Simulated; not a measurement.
YN:

```
Y N
1.0
     0.00000    2.64799    2.64799
     2.64799    0.00000    2.64799
     2.64799    2.64799    0.00000
Y N
1 1
Cartesian
  0.0000 0.0000 0.0000
  1.3240 1.3240 1.3240
```

The cell comes from a database or a generator and needn't be the stable form of this composition.

Base run:

```yaml
Program: an electronic-structure code
Functional: LDA
Potentials_or_basis: built-in PAW
Cutoff: 420 eV
Density_cutoff: 1680 eV
k_mesh: 9 × 9 × 9
Occupations: fermi-dirac, width 0.05 eV
Spin: no spin polarisation
```

Its results: band gap on the k mesh 2.01 eV, indirect (least direct gap 2.22 eV); pressure -7.1 GPa.

Problem. The run is repeated on the same cell with these changes: functional from LDA to PBEsol. What comes out?

Solution. Band gap on the k mesh 2.00 eV, indirect (least direct gap 2.25 eV); pressure -4.4 GPa.

PBEsol binds less tightly than LDA, so the same cell stands under more pressure.

Caveats: the k mesh misses the band edges, so the gap on the mesh is wider than the one along the path; the PAW data sets come from PBE, with cores solved anew for the run's functional, which leaves a small shift of forces and pressure.

Not every run made on this cell is shown here.

Wall time of the runs with 2 atoms in the input: PBEsol band structure, 2.9 s; LDA band structure, 3.6 s. They ran on 2 threads of Arm Neoverse V1. This isn't a like-for-like benchmark. The hosts were shared, so the times are rough. The program was a development build.
